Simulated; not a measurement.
# BRh: the effect of exx share

Crystal: BRh.

```
Rh B
1.0
     3.37707    0.00000    0.00000
    -1.68854    2.92463    0.00000
     0.00000    0.00000    4.09568
Rh B
2 2
Direct
  0.33333 0.66667 0.25000
  0.66667 0.33333 0.75000
  0.00000 0.00000 0.50000
  0.00000 0.00000 0.00000
```

The cell comes from a database or a generator and needn't be the stable form of this composition.

Alike in all runs:

| Property | Result |
| --- | --- |
| Program | unnamed code |
| Task | single point |
| Functional | r2SCAN0 form with a typed share of exact exchange |
| Potentials or basis | built-in PAW |
| Cutoff | 500 eV (not typed: the program's choice for these potentials) |
| k mesh | 5 × 5 × 4 |
| Occupations | fermi-dirac, width 0.05 eV |
| Spin | no spin polarisation |
| Share of exact exchange | 0.5 |

**Question.** One run gave: pressure -7.9 GPa. Which exx share did it use?
A. 0.35
B. 0.5
C. 0.15
D. 0.25
E. 0

**Answer.** D.

```tsv
exx share	functional	pressure (GPa)
0	r2SCAN0 form with a typed share of exact exchange	-0.4
0.1	r2SCAN0 form with a typed share of exact exchange	-3.5
0.15	r2SCAN0 form with a typed share of exact exchange	-5.0
0.25	r2SCAN0	-7.9
0.35	r2SCAN0 form with a typed share of exact exchange	-10.8
0.5	r2SCAN0 form with a typed share of exact exchange	-14.9
```

Caveats: all runs use coarse meshes; the PAW data sets come from PBE, with cores solved anew for the run's functional, which leaves a small shift of forces and pressure; the thresholds are loose for stress (some runs).

Run times: 6 timed runs behind this (inputs of 4 atoms) took 1.4 to 21 s of wall time each (median 19 s), on 2 threads of Intel Xeon Platinum 8375C (Ice Lake). For example: r2SCAN0 single point, 20 s. Launch command: `dft run input.yaml --threads 2 --pin off --max-ram 5632MiB --backend cpu --events-out ev --progress --plain --runs-dir out`. The hosts were shared, and the program was a development build.
